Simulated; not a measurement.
## What moves the field gradients of SbSBr?

Cell of run 1: a COD entry, taken as it stands.

Space group Pnma (No. 62); a = 8.2600, b = 3.9700, c = 9.7900 Å.

```
site  Wyckoff  site symmetry       x       y       z
  Sb       4c            .m.  0.1205  0.2500  0.8674
   S       4c            .m.  0.8376  0.2500  0.9544
  Br       4c            .m.  0.5133  0.2500  0.1773
```

One atom of each set is listed.

Relaxed positions (PBE, cell held):

Sb (0.1213, 0.2500, 0.8668)
S (0.8358, 0.2500, 0.9535)
Br (0.5152, 0.2500, 0.1773)

All runs are DFT with the program (plane waves and PAW, scalar-relativistic unless spin–orbit coupling is named, Γ-centred meshes, Fermi–Dirac smearing where given) in this cell.

Run 1: PBE, atoms as given; 420 eV, 4×7×3 k-points, smearing 0.02 eV.
Run 2: PBE, atoms relaxed; 420 eV, 4×7×3 k-points, smearing 0.02 eV.
Run 3: r2SCAN, at the relaxed atoms; 500 eV, 4×7×3 k-points, smearing 0.02 eV.

(1) What does each run give, and what moves the gradients most?

Results:

(1) 

```json
{"run": "1", "Sb V_zz (η)": "-20.6 (0.15)", "S V_zz (η)": "-5.93 (0.99)", "Br V_zz (η)": "-21.1 (0.37)"}
{"run": "2", "Sb V_zz (η)": "-19.57 (0.15)", "S V_zz (η)": "5.66 (0.97)", "Br V_zz (η)": "-21.1 (0.39)"}
{"run": "3", "Sb V_zz (η)": "-21.6 (0.16)", "S V_zz (η)": "5.95 (1.00)", "Br V_zz (η)": "-21.1 (0.38)"}
```

V_zz in 10²¹ V/m². Against run 1, the gradient tensors on these sites move by at most 1.13 in run 2 (Sb), 1.10 in run 3 (Sb). Taken one at a time, the functional (r2SCAN with its higher cutoff) moves the tensors on these sites by up to 2.01 (largest principal value of the change, on Sb), the positions of the atoms (as given or relaxed) by 1.13 (Sb). On some sites the largest principal value moves to another axis from run to run, and the sign of V_zz can flip with it. On S η is near 1, so the change of sign is little more than a relabelling of axes.

Without spin–orbit coupling (the program notes it for Sb) the gradients can shift by some per cent, and by up to a factor of two, as the program warns. With these PAW files V_zz is typically within 2 to 3 % of all-electron values, but misses above 10 % occur on Sb.

Run times: 3 timed runs behind this (inputs of 12 atoms) took 48 s to 1.8 min of wall time each, on one thread of Arm Neoverse V1. Launch command: `dft run input.yaml --threads 1 --pin off --max-ram 2560MiB --backend cpu --events-out ev --progress --plain --runs-dir out`. The hosts were shared with other jobs. The program was a development build.
